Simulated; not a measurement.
Task: a Berry-phase polarisation of KI, space group Cmcm, with the program through its Python package. Give the script and its output. Level of theory (first run): PBEsol, PAW, cutoff 470 eV, 6×6×4 k-points, fixed occupations.

```
K I
1.0
     2.51266   -4.25523    0.00000
     2.51266    4.25523    0.00000
     0.00000    0.00000    8.67659
K I
2 2
Direct
  0.50000 0.50000 0.50000
  0.50000 0.50000 0.00000
  0.84023 0.15977 0.25000
  0.15977 0.84023 0.75000
```

`ki.py`:
```python
"""Change of polarisation in KI when one atom moves."""

import warnings

import dft
import numpy as np

warnings.simplefilter("ignore", dft.DeckWarning)

vectors = np.array([
    [2.51266, -4.255227, 0.0],
    [2.51266, 4.255227, 0.0],
    [0.0, 0.0, 8.676589],
])
system = (
    dft.Lattice.of(vectors)
    .atom("K", (0.5, 0.5, 0.5))
    .atom("K", (0.5, 0.5, 0.0))
    .atom("I", (0.84023, 0.15977, 0.25))
    .atom("I", (0.15977, 0.84023, 0.75))
)

def solve(structure):
    return (
        structure.calculation()
        .functional(dft.Functional.PBESOL)
        .pseudopotentials("paw")
        .basis(470)
        .kpoints(mesh=(6, 6, 4))
        .occupations("fixed")
        .polarization()
        .run()
        .polarization()
    )


vectors = np.array(system.lattice.vectors)
shifted = system.move(0, to=np.array(system.sites[0].position) + 0.01 * np.linalg.inv(vectors)[2])
before, after = solve(system), solve(shifted)
for label, p in (("as typed", before), ("shifted", after)):
    print(label, "reduced polarisation:", [round(axis.reduced, 4) for axis in p.axes], "modulo", p.modulus)
# take the change on the nearest branch, then turn it into a dipole per cell
change = np.array([b.reduced - a.reduced for a, b in zip(before.axes, after.axes)])
change -= before.modulus * np.round(change / before.modulus)
dipole = change @ vectors
print("dipole change (e A):", np.round(dipole, 4) + 0.0)
print("column of the Born charge of", system.sites[0].symbol, "for a shift along z:", np.round(dipole / 0.01, 2) + 0.0)
```

```console
$ python ki.py
as typed reduced polarisation: [26.0, 26.0, 21.5] modulo 1
shifted reduced polarisation: [26.0, 26.0, 21.5014] modulo 1
dipole change (e A): [0.     0.0001 0.012 ]
column of the Born charge of K for a shift along z: [0.   0.01 1.2 ]
```

Notes:
- This cell is a computed structure, which may not be the phase found in nature.
- Polarisation is defined up to a quantum, so only the change along a continuous path has meaning.
- The whole script took 100 s on 1 thread of Arm Neoverse V2, on a shared host, peak memory 0.68 GiB.
